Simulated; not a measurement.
**FeSi₂ (P4/mmm) under several functionals**

Plane-wave DFT with scalar-relativistic PAW potentials. The same structure was relaxed (cell and atoms, symmetry kept) in separate runs at each level. Spin is collinear, but was left out for LDA, PBEsol (a zero moment there is imposed), so the levels don't share one magnetic state.

How do the levels LDA, PBE, PBEsol, r2SCAN compare?

```csv
level,cutoff (eV),k mesh,V (Å³/atom),a (Å),c (Å),B0 (GPa),largest moment (μB)
LDA,420,16×16×8,11.943,2.659,5.067,–,no spin
PBEsol,420,16×16×8,12.191,2.676,5.106,196,no spin
r2SCAN,500,16×16×8,12.241,2.682,5.104,–,0.16
PBE,420,16×16×8,12.513,2.703,5.139,–,0.00
```

The usual order of volumes, LDA < PBEsol < PBE, holds here (11.943, 12.191, 12.513 Å³/atom). As a rule LDA overbinds; PBEsol, built on the gradient expansion of slowly varying densities, lies between LDA and PBE; PBE's stronger gradient term for exchange weakens bonds. r2SCAN lies 2.2 % under PBE in volume.

The state reached may not be the lowest one.

Timing: 11 of the runs behind this (inputs of 3 atoms) needed 46 s to 6.7 min of wall time each (median 74 s), on one thread of Arm Neoverse V1 or Intel Xeon at 2.5 GHz (Skylake/Cascade Lake), where recorded. Some hosts were shared, so the times are rough. The program was a development build.
